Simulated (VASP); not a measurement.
# Cd2SeS (P3m1) in VASP: equation of state, part 2 of 2

VASP 6.6.1.

**3. Equation of state, PBEsol, 26.90 Å³/atom (volume scaled by 0.96)**

File INCAR:

```
PREC = Accurate ; ENCUT = 520
EDIFF = 1E-7 ; ISMEAR = -1
SIGMA = 0.05 ; LREAL = False
LASPH = True ; NELM = 60
ALGO = Normal ; ISIF = 2
LWAVE = False ; LCHARG = False
GGA = PS ; NBANDS = 26
```

File KPOINTS:

```
regular mesh
0
Gamma
  7 7 4
```

File POSCAR:

```
Cd2SeS
1.0
    4.2395689035      0.0000000000      0.0000000000
   -2.1197844518      3.6715743716      0.0000000000
    0.0000000000      0.0000000000      6.9131604033
Cd Se S
2 1 1
Direct
    0.3333333333      0.6666666667      0.0096440000
    0.0000000000      0.0000000000      0.4902270000
    0.3333333333      0.6666666667      0.6257460000
    0.0000000000      0.0000000000      0.1223820000
```

Potentials or basis: VASP PAW PBE potentials, release 64 (Cd, Se, S).

Run with:

```
$ cat potpaw_PBE.64/Cd/POTCAR potpaw_PBE.64/Se/POTCAR potpaw_PBE.64/S/POTCAR > POTCAR
$ mpirun -np 1 vasp_std > vasp.out
```

OUTCAR:

```text
PREC = Accurate
   ENCUT = 520
   EDIFF = 1E-7
   ISMEAR = -1
   LREAL = False
   LASPH = True
   NELM = 60
   ISIF = 2
   GGA = PS

 Found     28 irreducible k-points:

 Following reciprocal coordinates:
            Coordinates               Weight
  0.000000  0.000000  0.000000      1.000000
  0.142857  0.000000  0.000000      6.000000
  0.285714  0.000000  0.000000      6.000000
  0.428571  0.000000  0.000000      6.000000
  0.142857  0.142857  0.000000      6.000000
  0.285714  0.142857  0.000000     12.000000
   k-points           NKPTS =     28   k-points in BZ     NKDIM =     28   number of bands    NBANDS=     26
   number of dos      NEDOS =    301   number of ions     NIONS =      4
   total plane-waves  NPLWV =  55296
   dimension x,y,z NGX =    32 NGY =   32 NGZ =   54
   dimension x,y,z NGXF=    64 NGYF=   64 NGZF=  108
   ions per type =               2   1   1
   NGX,Y,Z   is equivalent  to a cutoff of  12.55, 12.55, 12.99 a.u.
   NGXF,Y,Z  is equivalent  to a cutoff of  25.10, 25.10, 25.97 a.u.
 SYSTEM =  unknown system
   PREC   = accura    normal or accurate (medium, high low for compatibility)
   ISTART =      0    job   : 0-new  1-cont  2-samecut
   ICHARG =      2    charge: 1-file 2-atom 10-const
   ISPIN  =      1    spin polarized calculation?
   LNONCOLLINEAR =      F non collinear calculations
[... 55 lines left out ...]
 cond. band min:       1.6089410237   @ k =   0.0000   0.0000   0.0000
 fundamental gap:      0.6485843752
 Fermi energy:         1.3126821583

 k-point     1 :       0.0000    0.0000    0.0000
  band No.  band energies     occupation
      1     -11.5502      2.00000
      2     -11.1324      2.00000
      3      -6.9044      2.00000
      4      -6.9044      2.00000
      5      -6.8909      2.00000
      6      -6.7846      2.00000
[... 163 lines left out ...]
     25       8.6301      0.00000
     26       9.3786      0.00000

 [... further k-points ...]

------------------------ aborting loop because EDIFF is reached ----------------------------------------

  FORCE on cell =-STRESS in cart. coord.  units (eV):
  Direction    XX          YY          ZZ          XY          YZ          ZX
  --------------------------------------------------------------------------------------
  -------------------------------------------------------------------------------------
  Total       -0.4737474     -0.4737474     -0.4668379      0.0000000      0.0000000      0.0000000
  in kB       -7.0535346     -7.0535346     -6.9506600      0.0000000      0.0000000      0.0000000
  external PRESSURE =      -7.0192431 kB  Pullay stress =       0.0000000 kB

 VOLUME and BASIS-vectors are now :
 -----------------------------------------------------------------------------
  energy-cutoff  :      520.00
  volume of cell :      107.61
      direct lattice vectors                 reciprocal lattice vectors
     4.239568904  0.000000000  0.000000000     0.235873039  0.136181362  0.000000000
    -2.119784452  3.671574372  0.000000000     0.000000000  0.272362725  0.000000000
     0.000000000  0.000000000  6.913160403     0.000000000  0.000000000  0.144651641

 POSITION                                       TOTAL-FORCE (eV/Angst)
 -----------------------------------------------------------------------------------
     -0.00000      2.44772      0.06667        -0.000000     -0.000000      0.038489
      0.00000      0.00000      3.38902        -0.000000      0.000000     -0.050827
     -0.00000      2.44772      4.32588         0.000000     -0.000000      0.036268
      0.00000      0.00000      0.84605        -0.000000     -0.000000     -0.023931
 -----------------------------------------------------------------------------------
    total drift:                                0.000001     -0.000000      0.000037

  FREE ENERGIE OF THE ION-ELECTRON SYSTEM (eV)
  ---------------------------------------------------
  free  energy   TOTEN  =       -12.9573454144 eV

  energy  without entropy=      -12.9573238786  energy(sigma->0) =      -12.95733465
```

OSZICAR:

```text
N       E                     dE             d eps       ncg     rms          rms(c)
DAV:   1     0.230910087194E+03    0.23091E+03   -0.16996E+04  1456   0.125E+03
DAV:   2    -0.148322730217E+01   -0.23239E+03   -0.22393E+03  1564   0.309E+02
DAV:   3    -0.137296284087E+02   -0.12246E+02   -0.12173E+02  1766   0.704E+01
DAV:   4    -0.138430417781E+02   -0.11341E+00   -0.11330E+00  1630   0.644E+00
DAV:   5    -0.138442998762E+02   -0.12581E-02   -0.12580E-02  1736   0.689E-01    0.933E+00
DAV:   6    -0.129930831406E+02    0.85122E+00   -0.15791E+00  1858   0.134E+01    0.742E+00
DAV:   7    -0.129631449235E+02    0.29938E-01   -0.53803E-01  1516   0.392E+00    0.334E+00
DAV:   8    -0.129583019731E+02    0.48430E-02   -0.65717E-02  1678   0.258E+00    0.416E-01
DAV:   9    -0.129571916880E+02    0.11103E-02   -0.11313E-02  1640   0.121E+00    0.116E-01
DAV:  10    -0.129572546176E+02   -0.62930E-04   -0.10207E-03  1554   0.305E-01    0.745E-02
DAV:  11    -0.129573181108E+02   -0.63493E-04   -0.11273E-04  1620   0.670E-02    0.320E-02
DAV:  12    -0.129573423827E+02   -0.24272E-04   -0.30969E-05  1552   0.335E-02    0.597E-03
DAV:  13    -0.129573447365E+02   -0.23538E-05   -0.36267E-06  1682   0.115E-02    0.326E-03
DAV:  14    -0.129573453594E+02   -0.62289E-06   -0.88534E-07  1530   0.476E-03    0.136E-03
DAV:  15    -0.129573454144E+02   -0.55031E-07   -0.10499E-07  1356   0.248E-03
   1 F= -.12957345E+02 E0= -.12957335E+02  d E =-.215358E-04
```

Run time: 30 s. Hardware: 1 thread of Intel Xeon 6975P-C (Granite Rapids), shared host; peak memory 0.26 GiB.

What came out:

| Item | Value |
| --- | --- |
| Free energy | -12.9573 eV |
| Pressure | -0.7 GPa |
| Largest force | 0.051 eV/Å |
| Band gap on the k mesh | 0.65 eV, direct |

Caveat: the PAW data sets were made with another functional, which shifts forces and pressure a little.

**4. Equation of state, PBEsol, 27.46 Å³/atom (volume scaled by 0.98)**

INCAR is that of step 3.

KPOINTS is that of step 3.

File POSCAR:

```
Cd2SeS
1.0
    4.2688082337      0.0000000000      0.0000000000
   -2.1344041169      3.6968963743      0.0000000000
    0.0000000000      0.0000000000      6.9608388782
Cd Se S
2 1 1
Direct
    0.3333333333      0.6666666667      0.0096440000
    0.0000000000      0.0000000000      0.4902270000
    0.3333333333      0.6666666667      0.6257460000
    0.0000000000      0.0000000000      0.1223820000
```

Run with:

```
$ cat potpaw_PBE.64/Cd/POTCAR potpaw_PBE.64/Se/POTCAR potpaw_PBE.64/S/POTCAR > POTCAR
$ mpirun -np 1 vasp_std > vasp.out
```

Wall time 31 s (1 thread of Intel Xeon 6975P-C (Granite Rapids), shared host); peak memory 0.27 GiB.

It converged, with:

```
Free energy            : -12.9403 eV
Pressure               : -1.7 GPa
Largest force          : 0.041 eV/Å
Band gap on the k mesh : 0.60 eV, direct
```

Caveat: the PAW data sets were made with another functional, which shifts forces and pressure a little.

**5. Equation of state, PBEsol, 28.58 Å³/atom (volume scaled by 1.02)**

INCAR is that of step 4.

KPOINTS is that of step 4.

File POSCAR:

```
Cd2SeS
1.0
    4.3261145112      0.0000000000      0.0000000000
   -2.1630572556      3.7465250664      0.0000000000
    0.0000000000      0.0000000000      7.0542841076
Cd Se S
2 1 1
Direct
    0.3333333333      0.6666666667      0.0096440000
    0.0000000000      0.0000000000      0.4902270000
    0.3333333333      0.6666666667      0.6257460000
    0.0000000000      0.0000000000      0.1223820000
```

Run with:

```
$ cat potpaw_PBE.64/Cd/POTCAR potpaw_PBE.64/Se/POTCAR potpaw_PBE.64/S/POTCAR > POTCAR
$ mpirun -np 1 vasp_std > vasp.out
```

Wall time 31 s (1 thread of Intel Xeon 6975P-C (Granite Rapids), shared host); peak memory 0.27 GiB.

Results (log left out):

| Item | Value |
| --- | --- |
| Free energy | -12.8666 eV |
| Pressure | -3.5 GPa |
| Largest force | 0.024 eV/Å |
| Band gap on the k mesh | 0.52 eV, direct |

Caveat: the PAW data sets were made with another functional, which shifts forces and pressure a little.

**6. Equation of state, PBEsol, 29.14 Å³/atom (volume scaled by 1.04)**

INCAR is that of step 5.

KPOINTS is that of step 5.

File POSCAR:

```
Cd2SeS
1.0
    4.3542069510      0.0000000000      0.0000000000
   -2.1771034756      3.7708538330      0.0000000000
    0.0000000000      0.0000000000      7.1000924308
Cd Se S
2 1 1
Direct
    0.3333333333      0.6666666667      0.0096440000
    0.0000000000      0.0000000000      0.4902270000
    0.3333333333      0.6666666667      0.6257460000
    0.0000000000      0.0000000000      0.1223820000
```

Potentials or basis: VASP PAW PBE potentials, release 64 (Cd, Se, S).

Run with:

```
$ cat potpaw_PBE.64/Cd/POTCAR potpaw_PBE.64/Se/POTCAR potpaw_PBE.64/S/POTCAR > POTCAR
$ mpirun -np 1 vasp_std > vasp.out
```

It took 32 s on 1 thread of Intel Xeon 6975P-C (Granite Rapids), shared host; peak memory 0.27 GiB.

It converged, with:

| Property | Result |
| --- | --- |
| Free energy | -12.8129 eV |
| Pressure | -4.2 GPa |
| Largest force | 0.026 eV/Å |
| Band gap on the k mesh | 0.48 eV, direct |

Caveat: the PAW data sets were made with another functional, which shifts forces and pressure a little.

**7. Equation of state, PBEsol, 29.70 Å³/atom (volume scaled by 1.06)**

INCAR is that of step 6.

KPOINTS is that of step 6.

File POSCAR:

```
Cd2SeS
1.0
    4.3819415010      0.0000000000      0.0000000000
   -2.1909707506      3.7948726578      0.0000000000
    0.0000000000      0.0000000000      7.1453171688
Cd Se S
2 1 1
Direct
    0.3333333333      0.6666666667      0.0096440000
    0.0000000000      0.0000000000      0.4902270000
    0.3333333333      0.6666666667      0.6257460000
    0.0000000000      0.0000000000      0.1223820000
```

Run with:

```
$ cat potpaw_PBE.64/Cd/POTCAR potpaw_PBE.64/Se/POTCAR potpaw_PBE.64/S/POTCAR > POTCAR
$ mpirun -np 1 vasp_std > vasp.out
```

It took 40 s on 1 thread of Intel Xeon 6975P-C (Granite Rapids), shared host; peak memory 0.29 GiB.

It converged, with:

```
Free energy            : -12.7497 eV
Pressure               : -4.8 GPa
Largest force          : 0.038 eV/Å
Band gap on the k mesh : 0.44 eV, direct
```

Caveat: the PAW data sets were made with another functional, which shifts forces and pressure a little.

**8. Equation of state, PBEsol**

This step only gathers the single runs of the series.

Results:

* Equilibrium volume: 26.56 Å³/atom
* Bulk modulus at fixed shape and positions: 56 GPa
* Pressure derivative of the bulk modulus: 4.7

Energy against volume, from the lowest point:
```csv
volume (Å³/atom),energy (meV/atom)
26.342,0.00
26.902,0.40
27.463,4.67
28.023,12.36
28.584,23.09
29.144,36.51
29.705,52.32
```

Caveat: the cell was scaled at fixed shape and fractional positions, which overstates the stiffness of a crystal with free parameters, most of all of layers and chains; the PAW data sets were made with another functional, which shifts forces and pressure a little.
